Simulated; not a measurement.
# Sn: the effect of functional

Sn:

```
Sn
1.0
    -1.71495    1.76363    2.32265
     1.71495   -1.76363    2.32265
     1.71495    1.76363   -2.32265
Sn
1
Direct
  0.00000 0.00000 0.00000
```

This isn't the form of Sn at room conditions, which is tetragonal (white tin).

The cell isn't the ideal one: volume scaled by 0.98.

Alike in all runs:

| Quantity | Value |
| --- | --- |
| Program | unnamed code |
| Task | single point |
| Potentials or basis | all-electron LAPW, scalar-relativistic |
| Cutoff | 158 eV (chosen from the basis error) |
| Basis error allowed | 0.001 eV/atom |
| k mesh | 11 × 11 × 11 |
| Occupations | fermi-dirac, width 0.05 eV |
| Spin | no spin polarisation |

```tsv
functional	pressure (GPa)
LDA	-4.0
PBEsol	?
r2SCAN	-1.3
```

Task: What does the run with functional PBEsol give?

Result: Pressure -2.8 GPa.

Wall times: PBEsol single point, 32 s; r2SCAN single point, 36 s; LDA single point, 39 s. They ran on one thread of Intel Xeon at 2.5 GHz (Skylake/Cascade Lake). Each time covers all that its run computed. The hosts were shared, and the program was a development build.
